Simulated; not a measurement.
The system is NiI2.

```
I Ni
1.0
     1.94600    1.12352    6.54467
    -1.94600    1.12352    6.54467
     0.00000   -2.24705    6.54467
I Ni
2 1
Cartesian
  0.0000 0.0000 14.7255
  0.0000 0.0000 4.9085
  0.0000 0.0000 0.0000
```

- Program: an electronic-structure code
- Task: single point
- Functional: PBEsol
- Potentials or basis: all-electron LAPW, scalar-relativistic
- Cutoff: 243 eV (chosen from the basis error)
- Basis error allowed: 0.001 eV/atom
- k mesh: 8 × 8 × 8
- Occupations: fermi-dirac, width 0.05 eV
- Spin: collinear spin, ferromagnetic start
- Starting moments: [0.0, 0.0, 1.0] μB

On this cell: pressure -3.4 GPa; largest force 1.023 eV/Å; net moment 1.92 μB per cell; site moments I +0.26; Ni +1.24 μB; band gap on the k mesh none (metal or under the smearing width).

The same run follows on a disturbed copy (atoms moved at random, drawn with an rms of 0.05 Å):

```
CELL_PARAMETERS angstrom
1.94600 1.12352 6.54467
-1.94600 1.12352 6.54467
0.00000 -2.24705 6.54467
ATOMIC_POSITIONS crystal
I 0.75452 0.75215 0.73586
I 0.24329 0.25669 0.24939
Ni 0.99030 0.01025 0.99722
```

Q: What does the disturbed cell give?

A: The energy (extrapolated to zero smearing) moves by -13.6 meV/atom; pressure -3.1 GPa; largest force 0.922 eV/Å; net moment 1.92 μB per cell; site moments I +0.26; Ni +1.23 μB; band gap on the k mesh none (metal or under the smearing width).

Forces in eV/Å, atoms in the order of the input:
```
I   -0.060 -0.048 -0.875
I   -0.014  0.010  0.922
Ni   0.075  0.038 -0.047
```

Stress tensor (GPa, compression positive):
```
-2.40  0.01 -0.11
 0.01 -2.41 -0.13
-0.11 -0.13 -4.40
```

Caveats: semilocal functionals often make such compounds metallic where correlation or magnetic order opens a gap, which also shifts bond lengths; forces of over 1 eV/Å show positions far from the minimum, so gaps and moduli don't describe the material at rest (some runs).

Timing: of two timed runs behind this (PBEsol single point; inputs of 3 atoms), the shorter took 39 s of wall time and the longer 3.3 min, on 4 threads of AMD EPYC 7R13 (Zen 3). Launch command: `dft run input.yaml --threads 4 --pin off --max-ram 12288MiB --backend cpu --events-out ev --progress --plain --runs-dir out`. The hosts were shared with other jobs. The program was a development build.
